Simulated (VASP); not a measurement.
Runs of VASP 6.6.1 on VRu. Symmetry: Pm-3m, No. 221, cubic system. Conventional cell: a = 2.990 Å, b = 2.990 Å, c = 2.990 Å, α = 90.00°, β = 90.00°, γ = 90.00°. Ru (site symmetry m-3m) has 8 V at 2.59 Å as nearest neighbours. V (site symmetry m-3m) is surrounded by 8 Ru at 2.59 Å. 

```csv
level,U,gap on the mesh (eV),pressure (GPa),moment (μB),relaxed volume (Å³/atom)
PBE,-,none,0.0,(b),13.57
PBE+U,"Ru d U = 3 eV, V d U = 3 eV",none,-0.1,(a),14.42
PBE+U,"Ru d U = 2 eV, V d U = 2 eV",none,-0.1,0.97,13.97
PBE+U,"Ru d U = 8 eV, V d U = 8 eV",none,0.0,5.64,23.74
PBE+U,"Ru d U = 4 eV, V d U = 4 eV",none,0.0,1.00,(c)
```

Alike in all rows: task relaxation of cell and atoms; potentials or basis VASP PAW PBE potentials, release 64 (Ru_pv, V_sv); spin collinear, ferromagnetic start; cell relaxed; k mesh 7 × 7 × 7; cutoff (eV) 600; smearing fermi-dirac 0.05 eV.

Q: Estimate the missing entries.

A: (a) 1.05; (b) 0.00; (c) 15.05.

Caveats: the U is typed as a test and isn't derived for this compound (some runs); the electronic state changed during the relaxation (some runs); the volume moved by over 15 % at a fixed basis, so the end points are rough (some runs).

A k mesh can miss the band edges, and the runs leave out spin-orbit coupling on Ru.

A gap of «none» marks a metal or a gap under the smearing width.

Wall time of the runs with 2 atoms in the input: PBE cell relaxation, 76 s; PBE+U cell relaxation (4 runs), 78 s to 6.9 min each. They ran on one MPI rank of AMD EPYC 7R43 (Zen 3). Launch command: `mpirun -np 1 vasp_std > vasp.out`. This isn't a like-for-like benchmark. The hosts were shared with other jobs, which can slow a run.
